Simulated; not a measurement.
**Polymorphs and borrowed structures of ZrNBr**

ZrNBr was placed in 3 structures, taken from a database of computed structures, borrowed from other compounds or built from prototypes, and relaxed with PBEsol and then r2SCAN+rVV10, symmetry kept. Energies are static, from a final single point; gaps are the least over its mesh and special points. Computed values for non-magnetic cells; some structures come from databases, others from prototypes and may be hypothetical.

| start | ends in | volume (Å³/atom) | energy, r2SCAN+rVV10 (meV/atom) | gap, r2SCAN+rVV10 (eV) | shaken (PBEsol) |
| --- | --- | --- | --- | --- | --- |
| database cell Pmmn (6 atoms) | Pmmn | 21.49 | 43 | 2.21 | returns (6 atoms) |
| NaBeAs type (No. 194) | P6_3/mmc | 15.12 | 2449 | metal | not tested |
| database cell R-3m (6 atoms) | R-3m | 18.73 | 0 | 1.73 | returns (6 atoms) |

Energies count from the lowest cell; the last column tells what a randomly displaced small cell does when relaxed without symmetry, which tests only the distortions that fit it.

Of the symmetric cells the lowest is the one started from database cell R-3m (6 atoms), which ends in R-3m (No. 166), 43 meV an atom below the next (database cell Pmmn (6 atoms)). Other structures, not tried here, could lie lower.

The cells in order of energy (the first three):
- database cell R-3m (6 atoms): R-3m, 18.73 Å³ an atom. Zr has 4 N at 2.15–2.16 Å and 3 Br at 2.89 Å; Br has 3 Zr at 2.89 Å; N has 4 Zr at 2.15–2.16 Å.
- database cell Pmmn (6 atoms): Pmmn, 21.49 Å³ an atom. Zr has 4 N at 2.14–2.15 Å and 2 Br at 2.76 Å; Br has 2 Zr at 2.76 Å; N has 4 Zr at 2.14–2.15 Å.
- NaBeAs type (No. 194): P6_3/mmc, 15.12 Å³ an atom. Around Zr lie 6 Br at 2.84 Å and 6 N at 2.84 Å and 2 Zr at 3.00 Å; around Br lie 3 N at 2.41 Å and 6 Zr at 2.84 Å; around N lie 3 Br at 2.41 Å and 6 Zr at 2.84 Å.

The lowest symmetric cell:
```xyz
6
Lattice="1.8208 1.0513 9.7859 -1.8208 1.0513 9.7859 0.0000 -2.1025 9.7859" Properties=species:S:1:pos:R:3 pbc="T T T"
Zr    0.0000    0.0000   25.7640
Zr    0.0000    0.0000    3.5939
Br    0.0000    0.0000   17.9539
Br    0.0000    0.0000   11.4039
N     0.0000    0.0000   23.6021
N     0.0000    0.0000    5.7558
```

The runs are scalar-relativistic, without spin-orbit coupling.

Wall-clock times with 6 atoms in the input: PBEsol relaxation (5 runs), 42 s to 4.7 min each; r2SCAN+rVV10 single point (3 runs), 43 to 73 s each; r2SCAN+rVV10 relaxation (3 runs), 93 s to 4.1 min each. They ran on 2 threads of AMD EPYC (Zen 3) or Intel Xeon at 2.5 GHz (Skylake/Cascade Lake). Launch command: `dft run input.yaml --threads 2 --pin off --max-ram 2211MiB --backend cpu --events-out ev --progress --plain --runs-dir out`. Each time covers all that its run computed. The hosts were shared, and the program was a development build.
